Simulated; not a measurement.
# Hf₃N₄ (R-3m), random displacements

Computed with DFT PBEsol, scalar-relativistic, plane waves, PAW. The runs took a 420 eV cutoff, a Γ-centred 12×12×12 mesh and Gaussian smearing (0.05 eV). Spin–orbit coupling is left out, which matters for the heavy elements here. No spin polarisation. Energies are free energies at this smearing, counted from the undisturbed cell; pressure is positive in compression.

The starting cell (as given, not relaxed at this level, and it needn't be the usual structure):

```xyz
7
Lattice="1.7046 0.9841 8.4116 -1.7046 0.9841 8.4116 0.0000 -1.9683 8.4116" Properties=species:S:1:pos:R:3 pbc="T T T"
Hf    0.0000    0.0000    5.6019
Hf    0.0000    0.0000   19.6329
Hf    0.0000    0.0000    0.0000
N     0.0000    0.0000   15.6931
N     0.0000    0.0000   21.8972
N     0.0000    0.0000    3.3376
N     0.0000    0.0000    9.5416
```

After a displacement of all atoms with no net shift and a strain of the cell, the run gives ΔE = 284.0 meV/atom; stress (xx, yy, zz, yz, xz, xy; compression positive) (22.50, 3.21, 18.41, 8.80, 9.58, -7.41) GPa; gap on the mesh 0.93 eV.

| atom | Fx (eV/Å) | Fy | Fz |
| --- | --- | --- | --- |
| Hf1 | 4.123 | -4.321 | 5.439 |
| Hf2 | -1.552 | -1.273 | 1.498 |
| Hf3 | 0.025 | -0.308 | -2.999 |
| N4 | -0.762 | -1.277 | 0.680 |
| N5 | -4.595 | 5.480 | -2.022 |
| N6 | 2.063 | 0.579 | -3.575 |
| N7 | 0.698 | 1.122 | 0.978 |

(1) Which displacements (Å, in the unstrained cell) and strain were applied?

Answers

(1)
```csv
atom,ux,uy,uz
Hf1,-0.08,0.10,-0.16
Hf2,0.07,0.03,-0.10
Hf3,0.10,0.07,0.03
N4,0.09,0.06,0.02
N5,0.04,-0.16,0.06
N6,-0.11,-0.03,0.08
N7,-0.11,-0.07,0.07
```
Strain (Voigt, engineering shear): (0.0019, -0.0108, -0.0335, -0.0567, -0.0175, -0.0260).

Cost: 1 run of about 6.9 core-minutes, on Arm Neoverse V2 (shared hosts).